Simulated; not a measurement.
BePd: a faulty run and its cure

Someone meant to compute BePd with PBE, plane waves and PAW and wrote this input.

```yaml
crystal:
  lattice:
    - [5.3158017072, 0.0, 0.0]
    - [0.0, 5.3158017072, 0.0]
    - [0.0, 0.0, 5.3158017072]
  atoms:
    - { symbol: Be, position: [0.0, 0.0, 0.0] }
    - { symbol: Pd, position: [0.5, 0.5, 0.5] }
basis:
  ecutwfc: 420
kpoints:
  mp_grid: { grid: [4, 4, 4] }
hamiltonian:
  xc: pbe
scf:
  occupations: { method: gaussian, width: 0.1 }
output:
  forces: true
  stress: true
  eigenvalues: true
```

From the log (HF is the Harris–Foulkes energy, dr2 the density residual in eV):

```text
Pseudopotential: Pd, paw, valence charge 18, recommended cutoff 420 eV (normal)
Crystal: 2 atoms, lattice volume = 150.213 Å³
Basis set: ecut = 420 eV, 2945 PW (Γ), exchange–correlation on 72×72×72 points (8 copies of the dense FFT grid, shifted against one another)
Bands: 14, of which v1, the nominal top of the filled ones, is band 10 counted from 1 (9 counted from 0)
Symmetry: 48 space group operations
Space group: Pm-3m (ITA 221), of the structure as read, at distance tolerance 5.3e-5 Å
k-points: 10 of 64
Initial density: superposition of atomic densities, corrected by the library's trained network
SCF iter   1: HF=-7058.594027 eV  Δρ=7.40e-3  dr2=1.12e-1
SCF iter   2: HF=-7058.586410 eV  Δρ=6.01e-3  dr2=6.11e-2
SCF iter   3: HF=-7058.578768 eV  Δρ=1.72e-3  dr2=3.28e-3
SCF iter   4: HF=-7058.578471 eV  Δρ=4.64e-4  dr2=7.50e-4
SCF iter   5: HF=-7058.578466 eV  Δρ=2.71e-4  dr2=1.43e-4
SCF iter   6: HF=-7058.578470 eV  Δρ=1.32e-4  dr2=3.44e-5
SCF iter   7: HF=-7058.578566 eV  Δρ=1.09e-5  dr2=2.68e-7
SCF iter   8: F=-7058.578567 eV  HF=-7058.578567 eV  Δρ=1.49e-6  dr2=4.06e-9
SCF 1 converged in 8 iterations: F = -7058.578567 eV  dr2 = 4.06e-9
SCF converged after 8 iterations
Free energy (F): -7058.578567 eV
E sigma→0 (E₀):  -7058.577688 eV
Entropy (-TS):   -0.001757 eV (-0.878 meV/atom)
Fermi energy:    -1.004108 eV
--- Forces (eV/Å), atoms counted from 1 ---
  atom   1  Be    -0.00000000     0.00000000    -0.00000000
  atom   2  Pd    -0.00000000     0.00000000     0.00000000
--- Stress (GPa, compression-positive) ---
       -1.261612      -0.000000       0.000000
        0.000000      -1.261612       0.000000
        0.000000       0.000000      -1.261612
  P = ⅓ Tr σ = -1.2616 GPa (-12.616 kbar)
```

Task: The run converged, but its numbers aren't those of the intended crystal and state. Why?

Result: The fault is lattice vectors in bohr read as angstrom. Every length is 1.89 times too long, so the atoms are nearly free. The cure is the vectors in angstrom.

Fix (which also takes the mesh of the reference run):

```diff
 crystal:
   lattice:
-    - [5.3158017072, 0.0, 0.0]
-    - [0.0, 5.3158017072, 0.0]
-    - [0.0, 0.0, 5.3158017072]
+    - [2.813, 0.0, 0.0]
+    - [0.0, 2.813, 0.0]
+    - [0.0, 0.0, 2.813]
 kpoints:
-  mp_grid: { grid: [4, 4, 4] }
+  mp_grid: { grid: [14, 14, 14] }
```

With the mended input the run converges and gives no gap, a pressure of 3.01 GPa. The faulty run's energy lay 4.09 eV per atom higher.

Time and hardware: of two timed runs behind this (PBE single point; inputs of 2 atoms), the shorter took 0.83 s of wall time and the longer 1.4 s, on 2 threads (processor not recorded). The program was a development build.
